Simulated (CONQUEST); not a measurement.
**TiRh under changes of volume**

One of the cells (14.955 Å³/atom); the others are scaled copies at fixed shape and fractional positions:

```
Rh Ti
1.0
     2.98800    0.00000    0.00000
     0.00000    2.98800    0.00000
     0.00000    0.00000    3.35000
Rh Ti
1 1
Cartesian
  0.0000 0.0000 0.0000
  1.4940 1.4940 1.6750
```

| Quantity | Value |
| --- | --- |
| Program | CONQUEST 1.3 |
| Functional | PBE |
| Potentials or basis | PseudoDojo NC PBE, DZP, grid of 32 × 32 × 36 points |
| k mesh | 9 × 9 × 8 |
| Occupations | fermi-dirac, width 0.05 eV |
| Spin | no spin polarisation |

| volume (Å³/atom) | energy over the lowest point (meV/atom) | pressure (GPa) |
| --- | --- | --- |
| 14.057 | 49.18 | 16.0 |
| 14.356 | 23.84 | 11.0 |
| 14.656 | 8.16 | 6.2 |
| 14.955 | 0.27 | 2.4 |
| 15.254 | 0.00 | -1.8 |
| 15.553 | 6.36 | -4.8 |
| 15.852 | ? | ? |

**Question.** What does the run at 15.852 Å³/atom give?

**Answer.** Energy over the lowest point 18.40 meV/atom; pressure -8.1 GPa.

Worked out: A Birch-Murnaghan fit of order 3 (a polynomial in V^(-2/3)) to the other rows has its minimum at 15.12 Å³/atom with B0 = V·E''(V) = 188 GPa and B' = 4.6 at fixed shape and positions, which overstates the stiffness. It gives 18.55 meV/atom at 15.852 Å³/atom, against the run's 18.40, and -dE/dV = -8.0 GPa, against -8.1.

Energies are extrapolated to zero smearing.

Caveats: the basis of atomic orbitals isn't converged, which shifts pressures, moduli and gaps.

Run times: 7 timed runs behind this (PBE equation of state) took 89 s to 1.9 min of wall time each (median 96 s), on one thread of Intel Xeon 6975P-C (Granite Rapids). Launch command: `OMP_NUM_THREADS=1 Conquest`. The hosts were shared with other jobs, which can slow a run.
